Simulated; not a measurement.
How much do the gradients of AlN with Ni replacing Al depend on the method?

Cell: a supercell of AlN (wurtzite type, P6_3mc) built from a structure deposited in the COD, with the ions relaxed around the defect (PBE).

```
Ni Al N
1.0
     9.33900    0.00000    0.00000
    -3.11300    5.39187    0.00000
     0.00000    0.00000    9.96200
Ni Al N
1 23 24
Direct
  0.10893 0.33960 0.99852
  0.11142 0.33385 0.49792
  0.11271 0.83700 0.99950
  0.11179 0.83375 0.49948
  0.44145 0.33181 0.99951
  0.44455 0.33298 0.49979
  0.44602 0.83605 0.99930
  0.44519 0.83401 0.49964
  0.77907 0.33229 0.99965
  0.77807 0.33313 0.49973
  0.77741 0.83108 0.99965
  0.77789 0.83243 0.49944
  0.22165 0.16755 0.24859
  0.22180 0.16687 0.75127
  0.22266 0.66627 0.24833
  0.22326 0.66841 0.75132
  0.55615 0.16746 0.24906
  0.55601 0.16723 0.75149
  0.55529 0.66602 0.24914
  0.55604 0.66643 0.75076
  0.88985 0.16618 0.24864
  0.88865 0.16513 0.75090
  0.88994 0.66671 0.24908
  0.88961 0.66618 0.75018
  0.11115 0.33386 0.20116
  0.11117 0.33432 0.68948
  0.11158 0.83386 0.19133
  0.11070 0.83313 0.68915
  0.44462 0.33311 0.19127
  0.44501 0.33357 0.68991
  0.44603 0.83496 0.19113
  0.44632 0.83447 0.68980
  0.77819 0.33335 0.19128
  0.77788 0.33340 0.68981
  0.77730 0.83122 0.19131
  0.77784 0.83113 0.68944
  0.22313 0.16633 0.44104
  0.22555 0.16158 0.93828
  0.22369 0.66902 0.44090
  0.23188 0.68989 0.93806
  0.55616 0.16729 0.44021
  0.55797 0.17178 0.94164
  0.55563 0.66623 0.44023
  0.55443 0.66397 0.94107
  0.88764 0.16504 0.44109
  0.87371 0.15119 0.93768
  0.88931 0.66628 0.44007
  0.88939 0.66547 0.94075
```

Atom numbers follow the list; atoms alike are taken as one site, whose name carries the number of the first.

First run. The numbers come from a DFT calculation (PBE, plane waves and PAW, scalar-relativistic, collinear spin, 420 eV cutoff, Γ-centred 3×4×2 k-points, Fermi–Dirac smearing 0.01 eV, cell charge -1). Start moments as typed (μB): 2 on each Ni, none on the rest.

```csv
site,atom,V_zz (10²¹ V/m²),η,m (μB)
Ni,1,9.71,0.20,1.33
Al3,3,1.19,0.44,0.00
Al13,13,1.29,0.99,0.00
Al14,14,-0.69,0.21,0.00
Al17,17,0.71,0.09,0.00
Al21,21,-1.32,0.90,0.00
N25,25,1.76,0.11,0.08
N33,33,-0.12,0.54,0.00
N38,38,1.79,0.52,0.10
N39,39,-0.26,0.30,0.00
N40,40,0.80,0.72,0.07
N42,42,-0.58,0.61,0.01
N46,46,0.95,0.69,0.06
N48,48,-0.23,0.96,0.00
```

Second run. The same atoms and settings, except that a Hubbard term is added (U = 6.0 eV on Ni d).

Question: Given the first result, estimate the second.

Answer: 

| site | atom | V_zz | η | change of V_zz | m (μB) |
| --- | --- | --- | --- | --- | --- |
| Ni | 1 | 8.89 | 0.15 | -0.82 | 1.59 |
| Al3 | 3 | 1.25 | 0.35 | +0.06 | 0.00 |
| Al13 | 13 | -1.33 | 0.94 | – | 0.00 |
| Al14 | 14 | -0.75 | 0.20 | -0.06 | 0.00 |
| Al17 | 17 | 0.69 | 0.11 | -0.02 | 0.00 |
| Al21 | 21 | -1.37 | 0.85 | -0.05 | 0.00 |
| N25 | 25 | 0.70 | 0.08 | -1.06 | 0.04 |
| N33 | 33 | -0.15 | 0.31 | -0.03 | 0.00 |
| N38 | 38 | -0.73 | 0.98 | – | 0.04 |
| N39 | 39 | -0.33 | 0.23 | -0.07 | 0.00 |
| N40 | 40 | 0.47 | 0.71 | -0.33 | 0.03 |
| N42 | 42 | -0.63 | 0.62 | -0.05 | 0.00 |
| N46 | 46 | -0.41 | 0.97 | – | 0.03 |
| N48 | 48 | -0.24 | 0.75 | -0.01 | 0.00 |

The largest change of V_zz along a kept axis is on N25, from 1.76 to 0.70. The whole tensor moves most on Ni, by 2.08 along its most changed direction. In per cent, |V_zz| changes by -8 on Ni, -2 to +9 on Al, -60 to +9 on N (all sites that start above 0.5, bar those whose gradient vanishes or changes sign or whose main axis turns by over 40°). Where |V_zz| stays above 0.1 and the axes keep their order, η moves most on N33, from 0.54 to 0.31. On Ni V_xx and V_yy change places (or their axes turn by over 50°), so the two values of η hide a larger change. On N38, Al13, N46 the largest principal value lies along another axis in the second run, so the two V_zz can't be compared directly. The table leaves out 34 of the 48 sites, with |V_zz| up to 1.34; their tensors move by 0.08 at most along any direction. The statements above cover all sites.

The defect repeats with the cell of 48 atoms, so it feels its images: sites between two images don't show the values beside a lone defect, and zeros or small values of η there can come from the images' arrangement. Al and N carry a gradient in the pure host already, so the values there aren't the defect's effect alone. A uniform background compensates the cell's charge.
For the first run: The centre was started off its lattice site, so that it could distort. With these PAW files V_zz is typically within 2 to 3 % of all-electron values, but misses above 10 % occur on Ni. With a gap of 0.3 eV on this mesh, small gradients can still move by 0.1 × 10²¹ V/m² or more as the k-mesh gets denser.

Timing: of two timed runs behind this (inputs of 48 atoms), the shorter took 3.8 min of wall time and the longer 5.4 min, on 4 threads of Intel Xeon 6975P-C (Granite Rapids). Launch command: `dft run input.yaml --threads 4 --pin off --max-ram 10240MiB --backend cpu --events-out ev --progress --plain --runs-dir out`. The machines were shared, so the times are rough. The program was a development build.
